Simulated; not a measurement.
Runs of the program on TlI. The structure is cubic, space group Pm-3m (No. 221). The conventional cell has a = 4.198 Å, b = 4.198 Å, c = 4.198 Å, α = 90.00°, β = 90.00°, γ = 90.00°. Tl (site symmetry m-3m) has 8 I at 3.64 Å as nearest neighbours. Around I (site symmetry m-3m) lie 8 Tl at 3.64 Å.

```csv
task,level,potentials or basis,spin,k mesh,cutoff (eV),smearing,basis error allowed,mesh quality,gap on the mesh (eV),pressure (GPa),V0 of scaled cells (Å³/atom),B0 (GPa)
equation of state,r2SCAN,"all-electron LAPW, scalar-relativistic",off,6 × 6 × 6,-,fermi-dirac 0.05 eV,0.001 eV/atom,not flagged,-,-,(c),(b)
band structure,LDA,"all-electron LAPW, scalar-relativistic",off,6 × 6 × 6,128,fermi-dirac 0.05 eV,0.001 eV/atom,not flagged,1.47,-2.1,-,-
equation of state,PBEsol,"all-electron LAPW, scalar-relativistic",off,6 × 6 × 6,-,fermi-dirac 0.05 eV,0.001 eV/atom,not flagged,-,-,35.42,23
single point,PBE0,all-electron PAW datasets made for the crystal,off,4 × 4 × 4,290,fermi-dirac 0.05 eV,-,not flagged,2.88,-,-,-
atomic charges,r2SCAN,"all-electron LAPW, scalar-relativistic","collinear, ferromagnetic start",6 × 6 × 6,139,fermi-dirac 0.15 eV,0.0005 eV/atom,not flagged,1.96,0.7,-,-
single point,HSE06,all-electron PAW datasets made for the crystal,off,4 × 4 × 4,290,fermi-dirac 0.05 eV,-,not flagged,(a),-,-,-
single point,HSE03,all-electron PAW datasets made for the crystal,off,3 × 3 × 3,290,gaussian 0.05 eV,-,coarse,3.75,-,-,-
band structure,r2SCAN,"all-electron LAPW, scalar-relativistic",off,6 × 6 × 6,128,fermi-dirac 0.05 eV,0.001 eV/atom,not flagged,1.96,0.7,-,-
```

Alike in all rows: cell as given.

Question: Fill in the values left out.

Answer: (a) 2.25; (b) 20; (c) 38.25.

Caveats: some runs use coarse meshes; spin-orbit coupling is left out, which as a rule narrows the gap of such compounds by several tenths of an eV (some runs); an odd mesh through Γ misses points on the zone boundary, where band edges often lie (some runs).

A k mesh can miss the band edges, and the runs leave out spin-orbit coupling on I, Tl.

Not every run made on this cell is shown here.

Cost: 8 timed runs behind this (inputs of 2 atoms) took 14 s to 3.3 min of wall time each (median 34 s), on one thread of various AMD EPYC, Arm Neoverse and Intel Xeon processors. For example: LDA band structure, 14 s; r2SCAN band structure, 19 s; PBEsol equation of state, 29 s; r2SCAN equation of state, 43 s; HSE06 single point, 2.2 min; PBE0 single point, 3.3 min. Launch command of the longest: `dft run input.yaml --threads 1 --pin off --max-ram 3072MiB --backend cpu --events-out ev --progress --plain --runs-dir out`. Each time covers all that its run computed. The hosts were shared, and the program was a development build.
